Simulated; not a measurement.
Ga₃Co: pressure against volume

Ga₃Co, P4_2/mnm, a = 6.261 Å, c = 6.482 Å. The structure is a COD entry; whether it is the stable form wasn't checked. The program: PBE, PAW, 420 eV, Γ-centred 6×6×6 mesh on 16 atoms, Gaussian smearing 0.10 eV; no spin polarisation. Shape and atoms are relaxed at each volume; pressure is positive in compression.

```tsv
V (Å³/atom)	P (GPa)
13.974	?
14.451	11.58
14.927	7.04
15.404	3.22
15.880	-0.01
16.356	-2.71
16.833	-4.97
17.468	-7.41
```

**Question.** Take V0 = 15.880 Å³/atom, count pressures from its P0 = -0.01 GPa, fit the third-order Birch–Murnaghan form to the other rows, and predict the missing pressure.

**Answer.** With the Eulerian strain f = ½[(V0/V)^(2/3) − 1] and y = (P − P0)/[3f(1 + 2f)^(5/2)], the form is the line y = B0 + 1.5 B0 (B0′ − 4) f. Rows (f, y): 0.03244, 101.8; 0.02106, 100.7; 0.01025, 99.8; -0.00975, 97.0; -0.01905, 95.6; -0.03078, 93.9. Means f = 0.0006950, y = 98.133; Σ(Δf)² = 0.003003, ΣΔfΔy = 0.3797; the slope is their ratio. y = 98.05 + 126.4 f GPa, so B0 = 98.0 GPa and B0′ = 4 + 2 × (126.4)/(3 × 98.05) = 4.86. At V = 13.974, f = 0.04449, y = 103.67 and P = 17.11 GPa. The run gave 16.99 GPa, so the fit is 0.12 GPa too high, a small miss on the scale of the series.

Wall-clock times with 16 atoms in the input, where recorded: PBE fixed-volume relaxation (7 runs), 58 to 77 s each; PBE cell relaxation, 78 s. They ran on 4 threads (processor not recorded). The times give a sense of scale, and aren't a controlled comparison. The program was a development build.
